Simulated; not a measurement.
## Settings and field gradients in Na2PH3O5

Cell: a Materials Project structure (computed, not necessarily an observed phase), taken as it stands.

```cif
data_Na2PH3O5
_symmetry_space_group_name_H-M 'P-1'
_symmetry_Int_Tables_number 2
_cell_length_a 5.6849
_cell_length_b 5.7677
_cell_length_c 8.0524
_cell_angle_alpha 104.268
_cell_angle_beta 108.556
_cell_angle_gamma 101.689
loop_
_atom_site_label
_atom_site_type_symbol
_atom_site_symmetry_multiplicity
_atom_site_Wyckoff_symbol
_atom_site_fract_x
_atom_site_fract_y
_atom_site_fract_z
Na1 Na 2 i 0.4836 0.3341 0.7856
Na3 Na 2 i 0.2637 0.7226 0.5635
H5 H 2 i 0.2502 0.1394 0.0602
H7 H 2 i 0.1981 0.7139 0.8826
H9 H 2 i 0.0579 0.4259 0.8447
P P 2 i 0.1286 0.0868 0.2934
O13 O 2 i 0.1928 0.2873 0.4792
O15 O 2 i 0.8351 0.0120 0.1663
O17 O 2 i 0.2200 0.8577 0.3101
O19 O 2 i 0.2979 0.2307 0.1968
O21 O 2 i 0.2301 0.5578 0.9027
```

One atom of each set is listed.

Reference run. Computed with an electronic-structure code: DFT, PBE, plane waves and PAW, scalar-relativistic, 420 eV cutoff, Γ-centred 5×4×3 k-points, Fermi–Dirac smearing 0.02 eV.

It gives V_zz (10²¹ V/m²) O21 -13.03 (η 0.85), P 4.66 (η 0.32), H9 3.20 (η 0.13), among others. Each of these runs changes the input as listed (caps on SCF iterations aside):

A. total_charge: not typed → 0.5
B. scf.convergence.dr2_threshold: not typed → 1e-08; hamiltonian.xc: pbe → revpbe

Task: Which of these changes matter for the gradients?

Result: 

| run | O21 V_zz (η) | P V_zz (η) | H9 V_zz (η) | largest change of a gradient tensor, all atoms | note |
| --- | --- | --- | --- | --- | --- |
| A | -13.12 (0.84) | 4.36 (0.32) | 3.25 (0.13) | 2.57 | converged; cell charge +0.5 on a uniform background |
| B | -13.35 (0.85) | 4.68 (0.32) | 3.19 (0.14) | 0.32 | converged; another functional |

Run A moves them most, on O17 (V_zz from 8.48 to 7.30). Run A holds a charge that the system can't hold, so its numbers aren't properties of the crystal.

Run B changes scf.convergence.dr2_threshold, hamiltonian.xc together, so the table can't tell their shares apart.

On the reference run: The lattice is static: at room temperature water may turn and average the couplings of its hydrogen.

Cost: 3 timed runs behind this (inputs of 22 atoms) needed 38 to 48 s of wall time each, on one thread of Arm Neoverse V2. Launch command: `dft run input.yaml --threads 1 --pin off --max-ram 2560MiB --backend cpu --events-out ev --progress --plain --runs-dir out`. The hosts were shared, and the program was a development build.
